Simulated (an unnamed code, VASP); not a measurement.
Two plane-wave programs on CuAu3

File INCAR:

```
PREC = Accurate
ENCUT = 520
EDIFF = 1E-7
ISMEAR = -1
SIGMA = 0.05
LREAL = False
LASPH = True
NELM = 80
ALGO = Normal
ISIF = 2
LWAVE = False
LCHARG = False
GGA = PE
NBANDS = 30
```

Contents of KPOINTS:

```
regular mesh
0
Gamma
  7 7 7
```

Contents of POSCAR:

```
CuAu3
1.0
    4.0580590332      0.0000000000      0.0000000000
    0.0000000000      4.0580590332      0.0000000000
    0.0000000000      0.0000000000      4.0580590332
Au Cu
3 1
Direct
    0.5000000000      0.5000000000      0.0000000000
    0.5000000000      0.0000000000      0.5000000000
    0.0000000000      0.5000000000      0.5000000000
    0.0000000000      0.0000000000      0.0000000000
```

The input input.yaml:

```yaml
crystal:
  lattice:
    - [4.0580590332, 0.0, 0.0]
    - [0.0, 4.0580590332, 0.0]
    - [0.0, 0.0, 4.0580590332]
  atoms:
    - { symbol: Au, position: [0.5, 0.5, 0.0] }
    - { symbol: Au, position: [0.5, 0.0, 0.5] }
    - { symbol: Au, position: [0.0, 0.5, 0.5] }
    - { symbol: Cu, position: [0.0, 0.0, 0.0] }
hamiltonian:
  xc: pbe
  pseudopotentials: { kind: paw }
kpoints:
  mp_grid: { grid: [7, 7, 7] }
scf:
  occupations: { method: fermi_dirac, width: 0.05 }
output:
  forces: true
  stress: true
  eigenvalues: true
```

Change from the starting cell: volume scaled by 1.06.

Alike in both runs: task single point; functional PBE; k mesh 7 × 7 × 7; occupations fermi-dirac, width 0.05 eV; no spin polarisation.

|  | VASP | unnamed code |
| --- | --- | --- |
| version | VASP 6.6.1 | unnamed code |
| potentials or method | VASP PAW PBE potentials, release 64 (Au, Cu) | unnamed-code PAW |
| plane-wave cutoff (eV) | 520 | 420 |
| valence electrons in the cell | 44 | 76 |

VASP gave:

```
gap on the k mesh at the Fermi level (eV) : none
pressure (GPa)                            : -1.5
```

**Question.** What did the unnamed code give for the same quantities?

**Answer.** gap on the k mesh at the Fermi level (eV): none; pressure (GPa): -1.4.

A gap of «none» marks a metal or a gap that the smearing closes. The two sets of potentials don't hold the same shells in valence.

The runs have no spin-orbit coupling, so splittings on Au are missing.

Time and hardware:

- unnamed code: 1.3 s of wall time on 2 threads of an Arm Neoverse V2, started by `dft run input.yaml --threads 2 --pin off --max-ram 5120MiB --backend cpu --events-out ev --progress --plain --runs-dir out`.

Each time is that of a single run on a host shared with other jobs, which can slow it. A time includes anything else that the run computed. The unnamed code was a development build.
